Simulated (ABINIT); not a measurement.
Set up this calculation in ABINIT 10.8.3 (patched build), as the native input.

- Task: equation of state
- Functional: PBEsol
- Potentials or basis: JTH PAW PBE v2.0
- Cutoff: 707 eV
- k mesh: 7 × 7 × 7
- Occupations: fermi-dirac, width 0.05 eV
- Spin: no spin polarisation
- Fine-grid cutoff: 1306.15 eV

Crystal: Cu3Pt.

```xyz
4
Lattice="3.7100 0.0000 0.0000 0.0000 3.7100 0.0000 0.0000 0.0000 3.7100" Properties=species:S:1:pos:R:3 pbc="T T T"
Pt    0.0000    0.0000    0.0000
Cu    1.8550    1.8550    0.0000
Cu    1.8550    0.0000    1.8550
Cu    0.0000    1.8550    1.8550
```

One way to write it, as run:

run.abi

```
# Datasets: one volume each
ndtset 7
getwfk -1
scalecart1 3*0.9795861087
scalecart2 3*0.9864848297
scalecart3 3*0.9932883884
scalecart4 3*1.0000000000
scalecart5 3*1.0066227096
scalecart6 3*1.0131594038
scalecart7 3*1.0196128224

# Pseudopotentials
pp_dirpath "./"
pseudos "Pt.GGA_PBE-JTH.xml, Cu.GGA_PBE-JTH.xml"

# Structure
acell 7.0108839224 7.0108839224 7.0108839224
rprim
     1.0000000000     0.0000000000     0.0000000000
     0.0000000000     1.0000000000     0.0000000000
     0.0000000000     0.0000000000     1.0000000000
ntypat 2
znucl 78 29
natom 4
typat 1 2 2 2
xred
     0.0000000000     0.0000000000     0.0000000000
     0.5000000000     0.5000000000     0.0000000000
     0.5000000000     0.0000000000     0.5000000000
     0.0000000000     0.5000000000     0.5000000000

# Plane-wave basis
ecut 26.0
pawecutdg 48.0
pawxcdev 0

# k points
kptopt 1
ngkpt 7 7 7
nshiftk 1
shiftk 0.0 0.0 0.0

# Exchange and correlation
ixc -116133

# Bands and occupations
nband 41
occopt 3
tsmear 0.00183747

# SCF cycle
nstep 100
tolvrs 1.0e-9

# Output
iomode 3
prtwf 1
prtden 0
prteig 0
prtebands 0
enunit 1
```

Potentials or basis: JTH PAW PBE v2.0.

Command:

```sh
$ abinit run.abi > log 2>&1
```

Results of the run:

```
Equilibrium volume                      : 12.39 Å³/atom
Bulk modulus                            : 195 GPa
Pressure derivative of the bulk modulus : 4.6 (rough: it moves with the points fitted)
```

Caveat: pressures at fixed basis lie under the slope of the energies; the PAW data sets were made with another functional, which shifts forces and pressure a little.

It took 21 min on 1 thread of AMD EPYC 7R43 64-Core Processor (Zen 3), on a shared host, peak memory 0.19 GiB.
